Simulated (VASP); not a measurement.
# Al2O3 (R-3) in VASP: settings compared, part 2 of 2

VASP 6.6.1. The steps go on from the part before.

### 5 Relaxation of cell and atoms, optB88-vdW

File INCAR:

```
PREC     = Accurate       # precision mode
ENCUT    = 600            # plane-wave cutoff, eV
EDIFF    = 1E-6           # SCF threshold, eV
ISMEAR   = -1             # smearing method
SIGMA    = 0.05           # smearing width, eV
LREAL    = F              # projectors in reciprocal space
LASPH    = T              # aspherical terms in the spheres
NELM     = 80             # most SCF steps
ALGO     = Normal         # electronic algorithm
ISIF     = 3              # what is computed and relaxed
LWAVE    = F              # write WAVECAR
LCHARG   = F              # write CHGCAR
GGA      = BO             # functional
LUSE_VDW = T            
AGGAC    = 0.0          
PARAM1   = 0.1833333333 
PARAM2   = 0.22         
IBRION   = 2              # ionic algorithm
NSW      = 40             # ionic steps
EDIFFG   = -0.02          # ionic threshold
```

File KPOINTS:

```
regular mesh
0
Gamma
  7 7 7
```

File POSCAR:

```
Al2O3
1.0
    2.3988000139      1.3849478338      4.4627087000
   -2.3988000139      1.3849478338      4.4627087000
    0.0000000000     -2.7698956675      4.4627087000
Al O
4 6
Direct
    0.6931981500      0.6931981500      0.6931981500
    0.3068018500      0.3068018500      0.3068018500
    0.5000000000      0.5000000000      0.5000000000
    0.0000000000      0.0000000000      0.0000000000
    0.1079725200      0.3960377100      0.7203614700
    0.2796385300      0.8920274800      0.6039622900
    0.6039622900      0.2796385300      0.8920274800
    0.3960377100      0.7203614700      0.1079725200
    0.7203614700      0.1079725200      0.3960377100
    0.8920274800      0.6039622900      0.2796385300
```

Potentials or basis: VASP PAW PBE potentials, release 64 (Al, O).

Command:

```bash
$ cat potpaw_PBE.64/Al/POTCAR potpaw_PBE.64/O/POTCAR > POTCAR
$ mpirun -np 1 vasp_std > vasp.out
```

OUTCAR:

```text
PREC = Accurate
   ENCUT = 600
   EDIFF = 1E-6
   ISMEAR = -1
   LREAL = F
   LASPH = T
   NELM = 80
   ISIF = 3
   GGA = BO
   IBRION = 2
   NSW = 40
   EDIFFG = -0.02

 ion  position               nearest neighbor table
   1  0.693  0.693  0.693-   5 1.83   8 1.83   9 1.83  10 2.00   6 2.00   7 2.00   3 2.59   4 2.79
                             4 2.79   4 2.79   2 2.86   2 2.86   2 2.86   3 3.35   3 3.35   3 3.35
   2  0.307  0.307  0.307-  10 1.83   7 1.83   6 1.83   5 2.00   9 2.00   8 2.00   3 2.59   4 2.79
                             4 2.79   4 2.79   1 2.86   1 2.86   1 2.86   3 3.35   3 3.35   3 3.35
   3  0.500  0.500  0.500-   7 1.92   8 1.92   6 1.92   9 1.92   5 1.92  10 1.92   1 2.59   2 2.59
                             2 3.35   1 3.35   2 3.35   2 3.35   1 3.35   1 3.35
   4  0.000  0.000  0.000-   7 1.91   8 1.91   6 1.91   9 1.91   5 1.91  10 1.91   1 2.79   1 2.79
                             2 2.79   2 2.79   1 2.79   2 2.79
   5  0.108  0.396  0.720-   1 1.83   4 1.91   3 1.92   2 2.00
   6  0.280  0.892  0.604-   2 1.83   4 1.91   3 1.92   1 2.00
   7  0.604  0.280  0.892-   2 1.83   4 1.91   3 1.92   1 2.00
   8  0.396  0.720  0.108-   1 1.83   4 1.91   3 1.92   2 2.00
   9  0.720  0.108  0.396-   1 1.83   4 1.91   3 1.92   2 2.00
  10  0.892  0.604  0.280-   2 1.83   4 1.91   3 1.92   1 2.00

  LATTYP: Found a trigonal (rhomboedric) cell.
 ALAT       =     5.2524366679
 COS(alpha) =     0.5828459811

  Lattice vectors:

 A1 = (   2.3988000139,   1.3849478338,   4.4627087000)
 A2 = (  -2.3988000139,   1.3849478338,   4.4627087000)
 A3 = (   0.0000000000,  -2.7698956675,   4.4627087000)

Analysis of symmetry for initial positions (statically):
=====================================================================
 Subroutine PRICEL returns:
 Original cell was already a primitive cell.

 Routine SETGRP: Setting up the symmetry group for a
 trigonal (rhombohedral) supercell.

 Subroutine GETGRP returns: Found  6 space group operations
 (whereof  6 operations were pure point group operations)
 out of a pool of 12 trial point group operations.

The static configuration has the point symmetry S_6 .

[... 156 lines left out ...]
   IVDW_NL    =     1    kernel type
   BPARAM     = 6.3000
   IVDW    =     0    specifies the selected vdW correction
   LEPSILON=     F    determine dielectric tensor
   LRPA    =     F    only Hartree local field effects (RPA)
 conjugate gradient relaxation of ions
 non-spin polarized calculation
  energy-cutoff  :      600.00
  volume of cell :       88.96
 maximum number of plane-waves:      3000
 NGX is ok and might be reduce to    42
   NGX = 21   NGY = 21   NGZ = 21

--------------------------------------- Ionic step        1  -------------------------------------------

 number of electron      47.9999995 magnetization

 Free energy of the ion-electron system (eV)
  ---------------------------------------------------
  ext. energy  EPLUGINS =         0.00000000
  ---------------------------------------------------
  free energy    TOTEN  =       -60.58895947 eV

  energy without entropy =      -60.58895947  energy(sigma->0) =      -60.58895947

------------------------ aborting loop because EDIFF is reached ----------------------------------------

  FORCE on cell =-STRESS in cart. coord.  units (eV):
  Direction    XX          YY          ZZ          XY          YZ          ZX
  --------------------------------------------------------------------------------------
  -------------------------------------------------------------------------------------
  Total        3.3194567      3.3194567      2.7680157     -0.0000001      0.0000000      0.0000000
  in kB       59.7861158     59.7861158     49.8542144     -0.0000013      0.0000000      0.0000000
  external PRESSURE =      56.4754820 kB  Pullay stress =       0.0000000 kB
[... 217 lines left out ...]
--------------------------------------- Ionic step        6  -------------------------------------------

 number of electron      47.9999999 magnetization

 Free energy of the ion-electron system (eV)
  ---------------------------------------------------
  ext. energy  EPLUGINS =         0.00000000
  ---------------------------------------------------
  free energy    TOTEN  =       -60.62932128 eV

  energy without entropy =      -60.62932128  energy(sigma->0) =      -60.62932128

 E-fermi :   6.1991     XC(G=0): -11.3288

 val. band max:        5.0144950369   @ k =  -0.1429   0.1429   0.0000
 cond. band min:      10.9322129984   @ k =   0.0000   0.0000   0.0000
 fundamental gap:      5.9177179614
 Fermi energy:         6.1991137770

 k-point     1 :       0.0000    0.0000    0.0000
  band No.  band energies     occupation
      1     -13.9181      2.00000
      2     -11.6251      2.00000
      3     -11.3084      2.00000
      4     -11.3084      2.00000
      5     -11.2910      2.00000
      6     -11.2910      2.00000
[... 781 lines left out ...]
     29      16.3258      0.00000
     30      16.7010      0.00000

 [... further k-points ...]

------------------------ aborting loop because EDIFF is reached ----------------------------------------

  FORCE on cell =-STRESS in cart. coord.  units (eV):
  Direction    XX          YY          ZZ          XY          YZ          ZX
  --------------------------------------------------------------------------------------
  -------------------------------------------------------------------------------------
  Total        0.0215256      0.0215256     -0.0961982     -0.0000001     -0.0000000      0.0000000
  in kB        0.3788556      0.3788556     -1.6931088     -0.0000015     -0.0000000      0.0000000
  external PRESSURE =      -0.3117992 kB  Pullay stress =       0.0000000 kB
[... 29 lines left out ...]
  energy  without entropy=      -60.6293212790  energy(sigma->0) =      -60.62932128

Total vdW correction in eV:      9.4268828

 reached required accuracy - stopping structural energy minimisation
```

OSZICAR:

```text
N       E                     dE             d eps       ncg     rms          rms(c)
DAV:   1     0.305279352917E+03    0.30528E+03   -0.27660E+04  3600   0.168E+03
DAV:   2    -0.537272000213E+02   -0.35901E+03   -0.34771E+03  4642   0.342E+02
[... 45 lines left out ...]
       N       E                     dE             d eps       ncg     rms          rms(c)
DAV:   1    -0.606293180451E+02   -0.35863E-03   -0.51525E-02  3624   0.158E+00    0.639E-02
DAV:   2    -0.606293384170E+02   -0.20372E-04   -0.11714E-03  4314   0.223E-01    0.257E-02
DAV:   3    -0.606293227927E+02    0.15624E-04   -0.37880E-05  4302   0.444E-02    0.127E-02
DAV:   4    -0.606293209779E+02    0.18148E-05   -0.14549E-05  4308   0.265E-02    0.350E-03
DAV:   5    -0.606293212791E+02   -0.30116E-06   -0.13403E-06  2864   0.804E-03
   6 F= -.60629321E+02 E0= -.60629321E+02  d E =-.362109E-03
```

CONTCAR:

```text
Al2O3
   1.00000000000000
     2.4188198111335657    1.3965062721829651    4.4915354160488281
    -2.4188198137838754    1.3965062675924929    4.4915354160488281
     0.0000000026503103   -2.7930125396739780    4.4915354160486274
  Al              O
     4     6
Direct
     0.6942615707661742    0.6942615707661742    0.6942615707661740
     0.3057384292338259    0.3057384292338259    0.3057384292338260
     0.5000000000000000    0.5000000000000000    0.5000000000000000
     1.0000000000000000    0.0000000000000000    0.0000000000000000
     0.1079179047600805    0.3961941534796235    0.7208316194801326
     0.2791683805198672    0.8920820952399193    0.6038058465203766
     0.6038058465203764    0.2791683805198672    0.8920820952399195
     0.3961941534796236    0.7208316194801329    0.1079179047600804
     0.7208316194801329    0.1079179047600806    0.3961941534796233
     0.8920820952399194    0.6038058465203765    0.2791683805198673

  0.00000000E+00  0.00000000E+00  0.00000000E+00
  0.00000000E+00  0.00000000E+00  0.00000000E+00
  0.00000000E+00  0.00000000E+00  0.00000000E+00
  0.00000000E+00  0.00000000E+00  0.00000000E+00
  0.00000000E+00  0.00000000E+00  0.00000000E+00
  0.00000000E+00  0.00000000E+00  0.00000000E+00
  0.00000000E+00  0.00000000E+00  0.00000000E+00
  0.00000000E+00  0.00000000E+00  0.00000000E+00
  0.00000000E+00  0.00000000E+00  0.00000000E+00
  0.00000000E+00  0.00000000E+00  0.00000000E+00
```

Wall time 11 min (1 thread of Intel Xeon 6975P-C (Granite Rapids), shared host); peak memory 0.72 GiB.

What came out:

```
Free energy                            : -60.6293 eV
Relaxed volume                         : 9.10 Å³/atom
Relaxed cell                           : a = 5.289 Å, b = 5.289 Å, c = 5.289 Å, α = 54.43°, β = 54.43°, γ = 54.43°
Space group after relaxing (to 0.05 Å) : R-3 (No. 148)
Energy gained by relaxing              : 4.0 meV/atom
Ionic steps                            : 6
Pressure after relaxing                : 0.0 GPa
Largest force after relaxing           : 0.017 eV/Å
Band gap on the k mesh                 : 5.92 eV, indirect (least direct gap 5.94 eV)
```

Forces in eV/Å, atoms in the order of the input:
```
Al   0.000  0.000  0.017
Al   0.000  0.000 -0.017
Al   0.000  0.000  0.000
Al   0.000  0.000  0.000
O    0.010 -0.006  0.009
O    0.000 -0.012 -0.009
O    0.010  0.006 -0.009
O   -0.010 -0.006  0.009
O    0.000  0.012  0.009
O   -0.010  0.006 -0.009
```

Stress tensor (GPa, compression positive):
```
 0.04  0.00  0.00
 0.00  0.04  0.00
 0.00  0.00 -0.17
```

The path:
```csv
step,energy change (eV),largest force (eV/Å),pressure (GPa),volume (Å³)
1,0.0000,0.2069,5.65,88.96
2,0.0009,0.3076,-5.21,93.05
3,-0.0384,0.1396,0.02,90.96
4,-0.0400,0.0557,-0.07,91.06
5,-0.0400,0.0429,-0.08,91.07
6,-0.0404,0.0169,-0.03,91.03
```

Final structure:
```
CELL_PARAMETERS angstrom
2.41882 1.39651 4.49154
-2.41882 1.39651 4.49154
0.00000 -2.79301 4.49154
ATOMIC_POSITIONS crystal
Al 0.69426 0.69426 0.69426
Al 0.30574 0.30574 0.30574
Al 0.50000 0.50000 0.50000
Al 0.00000 0.00000 0.00000
O 0.10792 0.39619 0.72083
O 0.27917 0.89208 0.60381
O 0.60381 0.27917 0.89208
O 0.39619 0.72083 0.10792
O 0.72083 0.10792 0.39619
O 0.89208 0.60381 0.27917
```

Caveat: the PAW data sets were made with another functional, which shifts forces and pressure a little; an odd mesh through Γ misses points on the zone boundary, where band edges often lie.

### 6 Relaxation of cell and atoms, PBE

File INCAR:

```
PREC = Accurate ; ENCUT = 580
EDIFF = 1E-6 ; ISMEAR = -1
SIGMA = 0.05 ; LREAL = False
LASPH = True ; NELM = 80
ALGO = Fast ; ISIF = 3
LWAVE = False ; LCHARG = False
GGA = PE ; IBRION = 2
NSW = 60 ; EDIFFG = -0.02
```

KPOINTS is that of step 5.

POSCAR is that of step 5.

Potentials or basis: VASP PAW PBE potentials, release 64 (Al, O).

Command:

```bash
$ cat potpaw_PBE.64/Al/POTCAR potpaw_PBE.64/O/POTCAR > POTCAR
$ mpirun -np 1 vasp_std > vasp.out
```

Wall time 6.8 min (1 thread of Intel Xeon 6975P-C (Granite Rapids), shared host); peak memory 0.35 GiB.

The run converged. Its results:

```
Free energy                            : -74.1626 eV
Relaxed volume                         : 9.20 Å³/atom
Relaxed cell                           : a = 5.315 Å, b = 5.315 Å, c = 5.315 Å, α = 54.27°, β = 54.27°, γ = 54.27°
Space group after relaxing (to 0.05 Å) : R-3 (No. 148)
Energy gained by relaxing              : 7.2 meV/atom
Ionic steps                            : 6
Pressure after relaxing                : 0.0 GPa
Largest force after relaxing           : 0.019 eV/Å
Band gap on the k mesh                 : 5.67 eV, indirect (least direct gap 5.69 eV)
```

Forces in eV/Å, atoms in the order of the input:
```
Al   0.000  0.000 -0.019
Al   0.000  0.000  0.019
Al   0.000  0.000  0.000
Al   0.000  0.000  0.000
O    0.004 -0.001 -0.003
O    0.001 -0.004  0.003
O    0.002  0.003  0.003
O   -0.002 -0.003 -0.003
O   -0.001  0.004 -0.003
O   -0.004  0.001  0.003
```

Step by step:
```tsv
step	energy change (eV)	largest force (eV/Å)	pressure (GPa)	volume (Å³)
1	0.0000	0.2436	7.72	88.96
2	-0.0029	0.4185	-6.41	94.59
3	-0.0693	0.1112	0.18	91.74
4	-0.0713	0.0278	0.00	91.95
5	-0.0713	0.0289	-0.02	91.97
6	-0.0715	0.0188	0.04	91.97
```

Final structure:
```
Al O
1.0
     2.42415    1.39959    4.51800
    -2.42415    1.39959    4.51800
     0.00000   -2.79917    4.51800
Al O
4 6
Direct
  0.69347 0.69347 0.69347
  0.30653 0.30653 0.30653
  0.50000 0.50000 0.50000
  0.00000 0.00000 0.00000
  0.10778 0.39625 0.72051
  0.27949 0.89222 0.60375
  0.60375 0.27949 0.89222
  0.39625 0.72051 0.10778
  0.72051 0.10778 0.39625
  0.89222 0.60375 0.27949
```

Levels at points of the mesh, in eV from the valence-band top:
| k point | band 20 | band 21 | band 22 | band 23 | band 24 | band 25 | band 26 | band 27 | band 28 | band 29 |
| --- | --- | --- | --- | --- | --- | --- | --- | --- | --- | --- |
| (0.00, 0.00, 0.00) | -0.73 | -0.73 | -0.05 | -0.01 | -0.01 | 5.67 | 8.77 | 10.52 | 11.39 | 11.39 |

Caveat: an odd mesh through Γ misses points on the zone boundary, where band edges often lie. A hybrid or GW would open this gap; PBE tends to underestimate it.

### 7 The runs side by side

```tsv
task	level	cell	k mesh	cutoff (eV)	smearing	gap on the mesh (eV)	pressure (GPa)	relaxed volume (Å³/atom)	largest force (eV/Å)
electron localisation function	PBE	as given	5 × 5 × 5	520	gaussian 0.02 eV	6.07	8.0	-	0.25
relaxation of cell and atoms	rev-vdW-DF2	relaxed	7 × 7 × 7	600	fermi-dirac 0.05 eV	5.86	0.0	9.07	0.01
relaxation of cell and atoms	optPBE-vdW	relaxed	7 × 7 × 7	600	fermi-dirac 0.05 eV	5.82	-0.1	9.21	0.01
relaxation of cell and atoms	optB88-vdW	relaxed	7 × 7 × 7	600	fermi-dirac 0.05 eV	5.92	0.0	9.10	0.02
relaxation of cell and atoms	PBE	relaxed	7 × 7 × 7	580	fermi-dirac 0.05 eV	5.67	0.0	9.20	0.02
```

Alike in all rows: potentials or basis VASP PAW PBE potentials, release 64 (Al, O); no spin polarisation.

Caveats: an odd mesh through Γ misses points on the zone boundary, where band edges often lie; the PAW data sets were made with another functional, which shifts forces and pressure a little (some runs).

Absolute energies hang on the potentials; compare differences alone.
